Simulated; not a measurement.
Input and command of a plane-wave DFT calculation:

```yaml
crystal:
  lattice:
    - [3.0504777538, 0.0, 0.0]
    - [-1.5252388769, 2.6417912285, 0.0]
    - [0.0, 0.0, 18.5027742987]
  atoms:
    - { symbol: Ti, position: [0.0, 0.0, 0.0] }
    - { symbol: Ti, position: [0.0, 0.0, 0.5] }
    - { symbol: Ti, position: [0.3333333333, 0.6666666667, 0.1268657516] }
    - { symbol: Ti, position: [0.6666666667, 0.3333333333, 0.6268657516] }
    - { symbol: Ti, position: [0.3333333333, 0.6666666667, 0.3731342484] }
    - { symbol: Ti, position: [0.6666666667, 0.3333333333, 0.8731342484] }
    - { symbol: Al, position: [0.0, 0.0, 0.25] }
    - { symbol: Al, position: [0.0, 0.0, 0.75] }
    - { symbol: C, position: [0.3333333333, 0.6666666667, 0.5691688777] }
    - { symbol: C, position: [0.6666666667, 0.3333333333, 0.0691688777] }
    - { symbol: C, position: [0.3333333333, 0.6666666667, 0.9308311223] }
    - { symbol: C, position: [0.6666666667, 0.3333333333, 0.4308311223] }
basis:
  ecutwfc: 420
kpoints:
  mp_grid: { grid: [12, 12, 2] }
hamiltonian:
  xc: pbesol
scf:
  occupations: { method: gaussian, width: 0.1 }
output:
  forces: true
  stress: true
  eigenvalues: true
```

```bash
dft run input.yaml --threads 2 --pin off --max-ram 5120MiB --backend cpu --events-out ev --progress --plain --runs-dir out
```

Processor: Arm Neoverse V2, 2 threads, on a host shared with other jobs.

**Question.** Estimate time, memory and problem size.

**Answer.** About 7.3 s on 2 threads of Arm Neoverse V2, on a shared host, peak memory 0.59 GiB. It solves 59 bands at 38 k points (the mesh reduced by symmetry) with about 2881 plane waves, in 7 SCF iterations.
